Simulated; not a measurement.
Space group I-42m (No. 121). a = 5.192 Å, b = 5.192 Å, c = 10.798 Å, α = 90.00°, β = 90.00°, γ = 90.00°
```tsv
atom	site	symmetry	x	y	z
Zn	2b	-42m	0.5000	0.5000	0.0000
Ga	4d	-4..	0.0000	0.5000	0.2500
S	8i	..m	0.7391	0.7391	0.3770
```

Equation of state of this ZnGa₂S₄ structure (not necessarily the ground state), with shape and atoms relaxed at each volume where symmetry leaves them free. Theory: DFT r2SCAN, scalar-relativistic, plane waves, PAW.

Cutoff 500 eV; k points 8×8×8 on the computed 7-atom cell (Γ-centred); Gaussian smearing, width 0.02 eV; no spin polarisation.

```json
{"V (Å³/atom)": "19.541", "E − E(largest V) (meV/atom)": "2.67", "P (GPa)": "3.75", "gap on mesh (eV)": "2.68"}
{"V (Å³/atom)": "20.165", "E − E(largest V) (meV/atom)": "-7.89", "P (GPa)": "1.72", "gap on mesh (eV)": "2.59"}
{"V (Å³/atom)": "20.788", "E − E(largest V) (meV/atom)": "-11.17", "P (GPa)": "0.01", "gap on mesh (eV)": "2.49"}
{"V (Å³/atom)": "21.412", "E − E(largest V) (meV/atom)": "-8.24", "P (GPa)": "-1.47", "gap on mesh (eV)": "2.38"}
{"V (Å³/atom)": "22.036", "E − E(largest V) (meV/atom)": "0.00", "P (GPa)": "-2.73", "gap on mesh (eV)": "2.27"}
```

Task: Fit a third-order Birch–Murnaghan equation to E(V).

Result: V0 = 20.79 Å³/atom, B0 = 53 GPa, B0' = 4.2.

Cost: 5 runs of about 17 core-minutes in all, on AMD EPYC 7R43 (Zen 3) (shared hosts).